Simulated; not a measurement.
PbO2: competing structures

These are results of DFT PBE, scalar-relativistic, plane waves, PAW, not measurements. All cells share a 420 eV cutoff and Γ-centred k meshes spaced at most about 0.3 Å⁻¹ (about 0.25 or finer for metals, 2π included). No spin polarisation.

The zero of energy is the elements' standard structures at the same level (O₂ as a molecule); no fitted shifts are applied.

Temperature and zero-point effects are left out. The comparison covers the computed candidates alone. For metals, differences of a few meV/atom aren't resolved. Weakly bound directions are ill-defined at this level, which has no dispersion term (R-3m), and this can change margins and order among such cells. These runs have no spin–orbit coupling, which can matter for Pb. Kohn–Sham gaps at this level usually fall short of measured ones. The missing spin–orbit coupling can work the other way here. The zero gap of P4_2/mnm, I4_1/amd, Cmce, Fm-3m, I-42m may come from the functional, which often closes small gaps.

Invented guesses and database cells were relaxed alike, and ends that match in structure were merged. ΔE counts from the first row. Coordination counts O atoms around Pb (those within 1.25 times the shortest such distance or 1.15 times the sum of covalent radii; a slash parts the counts of unlike sites). The ends were matched against large subsets of the Crystallography Open Database and the Materials Project, so a missing match doesn't prove that a structure is unreported.

| # | reached from | type and space group | atoms | Å³/atom | coordination | ΔE (meV/atom) | gap on mesh (eV) | in databases | checks |
| --- | --- | --- | --- | --- | --- | --- | --- | --- | --- |
| 1 | a cell as deposited in COD | rutile, P4_2/mnm (No. 136) | 6 | 14.8 | Pb 6 | 0 | 0.00 | COD | - |
| 2 | 3-, 6-connected net | anatase, I4_1/amd (No. 141) | 6 | 16.8 | Pb 6 | 48 | 0.00 | no match | - |
| 3 | ordered vacancies on the cation sites of rock salt | cadmium chloride, R-3m (No. 166) | 3 | 15.3 | Pb 6 | 83 | 0.14 | no match | no imaginary mode at Γ (other wave vectors untested) |
| 4 | 3-, 6-connected net, changed on relaxing | Cmce (No. 64) | 6 | 13.3 | Pb 8 | 107 | 0.00 | no match | - |
| 5 | a cell as deposited in COD | fluorite, Fm-3m (No. 225) | 3 | 13.2 | Pb 8 | 110 | 0.00 | COD | - |
| 6 | 3-, 6-connected net | Fd-3m (No. 227) | 12 | 18.2 | Pb 6 | 123 | 0.67 | no match | no imaginary mode at Γ (other wave vectors untested) |
| 7 | perovskite family, tilts a0a0c-, rock order on A | I-42m (No. 121) | 9 | 16.4 | Pb 4/6 | 260 | 0.00 | no match | - |

The lowest: Space group P4_2/mnm (No. 136), tetragonal, a = 5.082 Å, c = 3.443 Å. Pb has 6 O at 2.21 Å; around O lie 3 Pb at 2.21 Å. Its energy over the elements is −0.79 eV/atom. It is a structure that the Crystallography Open Database (COD) lists.

```
Pb O
1.0
     5.08209    0.00000    0.00000
     0.00000    5.08209    0.00000
     0.00000    0.00000    3.44345
Pb O
2 4
Cartesian
  0.0000 0.0000 0.0000
  2.5410 2.5410 1.7217
  1.5651 1.5651 0.0000
  0.9759 4.1062 1.7217
  4.1062 0.9759 1.7217
  3.5169 3.5169 0.0000
```

The second: Space group I4_1/amd (No. 141), tetragonal, a = 4.297 Å, c = 10.923 Å. Around Pb lie 6 O at 2.19–2.21 Å; O is surrounded by 3 Pb at 2.19–2.21 Å. Counting O atoms around Pb, the first and the second both have Pb 6. Shaken at random and relaxed again, row 3 came back. Shaken at random and relaxed again, row 6 came back. Cells without such a test can be saddle points.

```cif
data_structure
_symmetry_space_group_name_H-M 'I4_1/amd:1'
_symmetry_Int_Tables_number 141
_cell_length_a 4.2970
_cell_length_b 4.2970
_cell_length_c 10.9234
_cell_angle_alpha 90.000
_cell_angle_beta 90.000
_cell_angle_gamma 90.000
_cell_volume 201.69
loop_
_atom_site_label
_atom_site_type_symbol
_atom_site_symmetry_multiplicity
_atom_site_Wyckoff_symbol
_atom_site_fract_x
_atom_site_fract_y
_atom_site_fract_z
_atom_site_occupancy
Pb1 Pb 4 a 0.00000 0.00000 0.00000 1
O1 O 8 e 0.50000 0.50000 0.29906 1
```

Some candidate types were left out of the draw beforehand, so a known form may be missing.
